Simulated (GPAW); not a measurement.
Write an ASE script for GPAW 26.7.0 that does the following.

```
Task                : relaxation of cell and atoms
Functional          : PBEsol
Potentials or basis : PAW data sets generated in the run's folder for this functional
Cutoff              : 600 eV
Basis               : pw
k mesh              : 6 × 6 × 6
Occupations         : fermi-dirac, width 0.05 eV
Spin                : no spin polarisation
Target pressure     : 30 GPa
Maxiter             : 150
Optimizer           : BFGS
Fmax                : 0.02 eV/Å
Max steps           : 60
Target pressure     : 30 GPa
Convergence         : density=1e-05 forces=0.0001
```

Crystal: SnPt3.

```
Pt Sn
1.0
     4.00000    0.00000    0.00000
     0.00000    4.00000    0.00000
     0.00000    0.00000    4.00000
Pt Sn
3 1
Direct
  0.50000 0.50000 0.00000
  0.50000 0.00000 0.50000
  0.00000 0.50000 0.50000
  0.00000 0.00000 0.00000
```

One way to write it, as run:

run.py

```python
from ase import Atoms
from ase.filters import FrechetCellFilter
from ase.io import write
from ase.optimize import BFGS
from ase.units import GPa
from gpaw import GPAW, PW, setup_paths

setup_paths.insert(0, '.')

atoms = Atoms(['Pt', 'Pt', 'Pt', 'Sn'],
              cell=[[4.0, 0.0, 0.0],
                    [0.0, 4.0, 0.0],
                    [0.0, 0.0, 4.0]],
              scaled_positions=[[0.5, 0.5, 0.0],
                                [0.5, 0.0, 0.5],
                                [0.0, 0.5, 0.5],
                                [0.0, 0.0, 0.0]],
              pbc=True)

calc = GPAW(mode=PW(600),
            xc='PBEsol',
            kpts={'size': (6, 6, 6), 'gamma': True},
            occupations={'name': 'fermi-dirac', 'width': 0.05},
            nbands=52,
            convergence={'density': 1e-05, 'forces': 0.0001},
            maxiter=150,
            txt='gpaw.txt')
atoms.calc = calc
opt = BFGS(FrechetCellFilter(atoms, scalar_pressure=30 * GPa), trajectory='relax.traj', logfile='-')
done = opt.run(fmax=0.02, steps=60)
calc.write('gs.gpw')
write('result.traj', atoms)
print('Converged:', done)
print('Cell:', atoms.cell.cellpar().round(4))
print('Volume:', round(atoms.get_volume(), 4))
print(atoms.get_scaled_positions().round(5))
```

Potentials or basis: PAW data sets generated in the run's folder for this functional, pw.

Launch:

```console
$ gpaw-setup -f PBEsol Pt Sn
$ OMP_NUM_THREADS=1 python run.py
```

It gave:

```yaml
Relaxed_volume: 14.51 Å³/atom
Relaxed_cell: a = 3.872 Å, b = 3.872 Å, c = 3.872 Å, α = 90.00°, β = 90.00°, γ = 90.00°
Space_group_after_relaxing_to_0.05_Å: Pm-3m (No. 221)
Energy_change_on_relaxing_the_enthalpy_is_what_falls: +129.8 meV/atom
Ionic_steps: 5
Pressure_after_relaxing: 30.0 GPa
Band_gap_on_the_k_mesh: none (metal or under the smearing width)
```

Caveat: the real-space grid changes only in steps as the cell moves.

Run time: 3.1 min on 1 thread of Arm Neoverse V2 (shared host), peak memory 0.29 GiB.
